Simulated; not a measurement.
# Ge₂Mo under strain

These are results of DFT PBE, scalar-relativistic, plane waves, PAW, not measurements. Settings: 420 eV cutoff, 10×10×4 k-mesh, Gaussian smearing of 0.10 eV, no spin polarisation.

The relaxed crystal:

```yaml
crystal:
  lattice:
    - [3.33662, 0.00000, 0.00000]
    - [0.00000, 3.33662, 0.00000]
    - [0.00000, 0.00000, 8.28719]
  atoms:
    - { symbol: Ge, position: [0.50000, 0.50000, 0.16168] }
    - { symbol: Ge, position: [0.00000, 0.00000, 0.33832] }
    - { symbol: Ge, position: [0.00000, 0.00000, 0.66168] }
    - { symbol: Ge, position: [0.50000, 0.50000, 0.83832] }
    - { symbol: Mo, position: [0.00000, 0.00000, 0.00000] }
    - { symbol: Mo, position: [0.50000, 0.50000, 0.50000] }
```

Deformation: all cell vectors scaled alike, the atoms relaxed, all within the symmetry that the strain leaves. Energies are extrapolated to zero smearing. On this cell's mesh the reference holds a stress of up to 0.13 GPa.

| strain (%) | ΔE (meV/atom) | a (Å) | b (Å) | c (Å) |
| --- | --- | --- | --- | --- |
| -4.5 | 167.4 | 3.186 | 3.186 | 7.914 |
| -3.0 | 70.1 | 3.237 | 3.237 | 8.039 |
| -1.5 | 16.5 | 3.287 | 3.287 | 8.163 |
| +0.0 | 0.0 | 3.337 | 3.337 | 8.287 |
| +1.5 | 14.8 | 3.387 | 3.387 | 8.412 |
| +3.0 | 55.9 | 3.437 | 3.437 | 8.536 |
| +4.5 | 118.7 | 3.487 | 3.487 | 8.660 |

(1) What stiffness (1/V) d²E/dε² at zero strain does a cubic fit over all points give?

Results:

(1) A cubic fit gives (1/V) d²E/dε² = 1474 GPa at zero strain (nine times the bulk modulus at fixed shape).

Wall time of the runs with 6 atoms in the input, where recorded: PBE single point, 25 s; PBE relaxation (6 runs), 71 s to 2.1 min each. They ran on one thread (processor not recorded). This isn't a like-for-like benchmark. The program was a development build.
